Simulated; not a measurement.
# Sensitivity of the gradients in NaYB₄H₁₆ to the input

Cell: a computed structure from the Materials Project (it need not be an observed phase).

Space group C222_1 (No. 20); a = 8.6757, b = 12.3099, c = 9.2174 Å.

| site | Wyckoff | site symmetry | x | y | z |
| --- | --- | --- | --- | --- | --- |
| Na | 4a | 2.. | 0.0615 | 0.0000 | 0.0000 |
| Y | 4b | .2. | 0.5000 | 0.8476 | 0.7500 |
| B5 | 8c | 1 | 0.5017 | 0.2694 | 0.0322 |
| B9 | 8c | 1 | 0.2644 | 0.0368 | 0.2498 |
| H13 | 8c | 1 | 0.4994 | 0.3242 | 0.9240 |
| H17 | 8c | 1 | 0.5314 | 0.1741 | 0.0002 |
| H21 | 8c | 1 | 0.3755 | 0.2709 | 0.0955 |
| H25 | 8c | 1 | 0.3986 | 0.2991 | 0.3793 |
| H29 | 8c | 1 | 0.1480 | 0.9832 | 0.2551 |
| H33 | 8c | 1 | 0.2368 | 0.1335 | 0.2751 |
| H37 | 8c | 1 | 0.3272 | 0.0316 | 0.1288 |
| H41 | 8c | 1 | 0.3593 | 0.0038 | 0.3397 |

One atom of each set is listed; the run and its k-mesh use a cell of 44 atoms with edges of 7.53, 7.53, 9.22 Å.

Reference run. Method: Kohn–Sham DFT, PBE, plane waves and PAW, scalar-relativistic, 420 eV cutoff, Γ-centred 4×4×3 k-points, Fermi–Dirac smearing 0.02 eV.

Q: The input is changed as follows: `basis.ecutwfc`: not typed → 350 eV; `hamiltonian.pseudopotentials`: {kind: paw} → {kind: paw, source: dft}. What happens to V_zz (10²¹ V/m²) and η?

A: 

| site | V_zz reference | η reference | V_zz changed | η changed |
| --- | --- | --- | --- | --- |
| Na | -0.64 | 0.72 | -0.65 | 0.69 |
| Y | -1.07 | 0.29 | -1.06 | 0.29 |
| B5 | -0.66 | 0.22 | -0.67 | 0.22 |
| B9 | -0.51 | 0.35 | -0.54 | 0.33 |
| H13 | 1.94 | 0.07 | 2.04 | 0.07 |
| H17 | 1.62 | 0.18 | 1.71 | 0.18 |
| H21 | 1.56 | 0.20 | 1.64 | 0.20 |
| H25 | 1.53 | 0.23 | 1.61 | 0.23 |
| H29 | 1.92 | 0.07 | 2.01 | 0.08 |
| H33 | 1.59 | 0.21 | 1.67 | 0.20 |
| H37 | 1.56 | 0.21 | 1.64 | 0.20 |
| H41 | 1.61 | 0.18 | 1.70 | 0.17 |

The largest change of V_zz is on H13, from 1.94 to 2.04. In per cent, |V_zz| changes by +2 on Na, -1 on Y, +2 to +6 on B, +5 to +6 on H (all sites that start above 0.5). The changed run reads another set of PAW files. SCF iterations: 7 and 9. New warnings: cutoff below recommended. In the changed run the cutoff of 350 eV lies below the one recommended for these PAW files, so its values aren't converged ones.

On the reference run: Without spin–orbit coupling (the program notes it for Y) the gradients can shift by some per cent, and by up to a factor of two, as the program warns. The lattice is static: at room temperature BH₄ may turn and average the couplings of its hydrogen.

Time and hardware: of two timed runs behind this (inputs of 44 atoms), the shorter took 79 s of wall time and the longer 86 s, on one thread of Intel Xeon Platinum 8259CL (Skylake/Cascade Lake). Launch command: `dft run input.yaml --threads 1 --pin off --max-ram 2560MiB --backend cpu --events-out ev --progress --plain --runs-dir out`. The hosts were shared, so the times are rough. The program was a development build.
